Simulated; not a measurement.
## NiS (Millerite): the effect of functional

The system is NiS (Millerite).

```
Ni S
1.0
     4.80950    2.77677    1.04997
    -4.80950    2.77677    1.04997
     0.00000   -5.55353    1.04997
Ni S
3 3
Direct
  0.26362 0.00019 0.00019
  0.00019 0.00019 0.26362
  0.00019 0.26362 0.00019
  0.39160 0.72880 0.72880
  0.72880 0.72880 0.39160
  0.72880 0.39160 0.72880
```

Alike in all runs:

| Item | Value |
| --- | --- |
| Program | unnamed code |
| Task | band structure |
| Potentials or basis | all-electron LAPW, scalar-relativistic |
| Basis error allowed | 0.002 eV/atom |
| k mesh | 9 × 9 × 9 |
| Occupations | fermi-dirac, width 0.05 eV |
| Spin | collinear spin, ferromagnetic start |
| Starting moments | [1.0, 1.0, 1.0, 0.0, 0.0, 0.0] μB |

```csv
functional,cutoff,pressure (GPa),largest force (eV/Å)
PBEsol,280 eV (chosen from the basis error),?,?
LDA,280 eV (chosen from the basis error),-11.9,0.27
r2SCAN,279 eV (chosen from the basis error),-4.0,0.21
```

Task: What does the run with functional PBEsol give?

Result: Pressure -7.9 GPa; largest force 0.18 eV/Å.

Caveats: the starting moments weren't kept.

Wall-clock times with 6 atoms in the input: LDA band structure, 8.3 min; PBEsol band structure, 10 min; r2SCAN band structure, 10 min. They ran on 4 threads of AMD EPYC (Zen 3). This isn't a like-for-like benchmark. The hosts were shared, and the program was a development build.
